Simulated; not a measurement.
This script for a check of forces and pressure against finite differences of SrCd2Sb2 (distorted cell) with the Python package of the program (0.2.0) holds a mistake.

Script `fdcheck.py`:
```python
"""Forces and pressure of SrCd2Sb2 against finite differences of the energy with displaced atoms."""

import dft
import numpy as np

SMEARING = "fixed"
XC = "pbesol"
ECUT = 540
KGRID = (4, 4, 2)
SCF_TOL = 1e-09

VECTORS = np.array([
    [4.74546, 0.02719, -0.07093],
    [-2.34919, 4.08536, 0.03712],
    [-0.11783, 0.00316, 7.71004],
])
SITES = [
    ("Sr", (0.96569, 0.03618, 0.99088)),
    ("Cd", (0.31317, 0.61657, 0.62745)),
    ("Cd", (0.68877, 0.35383, 0.38188)),
    ("Sb", (0.31781, 0.66003, 0.27593)),
    ("Sb", (0.68598, 0.32426, 0.74545)),
]


def on_lattice(cell):
    crystal = dft.Crystal(lattice=dft.Lattice.of(cell))
    for symbol, position in SITES:
        crystal = crystal.atom(symbol, position)
    return crystal


def main() -> None:
    def solve(crystal):
        return (
            crystal.calculation()
            .occupations(SMEARING)
            .functional(XC)
            .basis(ECUT, xc_grid=2)
            .kpoints(*KGRID)
            .scf(tolerance=SCF_TOL)
            .forces()
            .stress()
            .run(threads=1)
        ).report


    centre = solve(on_lattice(VECTORS))
    start = on_lattice(VECTORS)
    # move one atom both ways along a Cartesian axis
    print(f"force on atom 4 along x: analytic {centre['forces_ev_ang'][4][0]:.4f} eV/A")
    for h in (0.005, 0.02):
        shift = np.eye(3)[0] * h @ np.linalg.inv(VECTORS)
        plus, minus = (solve(start.move(4, to=np.array(SITES[4][1]) + sign * shift))["lagrangian_ev"] for sign in (1, -1))
        print(f"  step {h} A: numerical {-(plus - minus) / (2 * h):.4f} eV/A")
    # P = -dF/dV; the difference feels the change of the plane-wave count with the cell
    volume = abs(np.linalg.det(VECTORS))
    larger, smaller = (solve(on_lattice(VECTORS * (1 + sign * 0.005) ** (1 / 3)))["lagrangian_ev"] for sign in (1, -1))
    numerical = -(larger - smaller) / (0.01 * volume) * 160.21766
    print(f"pressure: analytic {np.trace(centre['stress_gpa']) / 3:.3f}, numerical {numerical:.3f} GPa")


if __name__ == "__main__":
    main()
```

```console
$ python fdcheck.py
DeckWarning: output.stress: scf.convergence.dr2_threshold = 1e-9 eV is looser than the 5e-10 eV advised for a printed stress (1e-10 eV for each atom of the cell: 5). What an SCF threshold leaves in a stress goes as its square root, and in the free energy as [...]
RunWarning: iter 1: σ=0 fill of 40 bands saw a band overlap (occupied 9.7873 eV > unoccupied 9.6202 eV) — on an unconverged iterate often a transient of an unconverged empty band; one that stands at the close is told there (band_overlap_at_count); if the run [...]
RunWarning: the bands overlap at the fill by count (40 filled at each k-point of a channel): the highest filled level, 9.761196 eV at k-index 0, stands 0.1644 eV over the lowest empty one, 9.596842 eV at k-index 1, so that a fill of the lowest levels lies [...]
force on atom 4 along x: analytic -1.1400 eV/A
  step 0.005 A: numerical -1.1400 eV/A
  step 0.02 A: numerical -1.1402 eV/A
pressure: analytic 2.145, numerical 2.146 GPa
```
(Warnings from the package without file and line, shortened, repeats left out.)

The script ran to its end, but the result can't be trusted. Why?

The fault: fixed occupations, though the bands overlap at this level of theory. The correction:

```diff
--- before
+++ after
@@ -5,3 +5,4 @@
 
-SMEARING = "fixed"
+SMEARING = "fermi_dirac"
+WIDTH_EV = 0.05
 XC = "pbesol"
@@ -36,3 +37,3 @@
             crystal.calculation()
-            .occupations(SMEARING)
+            .occupations(SMEARING, width=WIDTH_EV)
             .functional(XC)
```

After the fix:

```console
$ python fdcheck.py
DeckWarning: output.stress: scf.convergence.dr2_threshold = 1e-9 eV is looser than the 5e-10 eV advised for a printed stress (1e-10 eV for each atom of the cell: 5). What an SCF threshold leaves in a stress goes as its square root, and in the free energy as [...]
force on atom 4 along x: analytic -1.1465 eV/A
  step 0.005 A: numerical -1.1465 eV/A
  step 0.02 A: numerical -1.1467 eV/A
pressure: analytic 2.203, numerical 2.204 GPa
```
(Warnings from the package without file and line, shortened.)

Caveats:
- The mesh is modest for a metal, so energies can be off by several to tens of meV an atom and pressures by half a GPa or more; differences at equal mesh fare better.
- Pressure is positive in compression.
- The cell is a database structure, distorted on purpose.
- The central difference errs as the square of the step, so the shorter step is the fairer test; what remains comes from the finite grid and the SCF threshold.
- Timing: 94 s on 1 thread of Arm Neoverse V2, with other jobs on the host, peak memory 0.55 GiB.
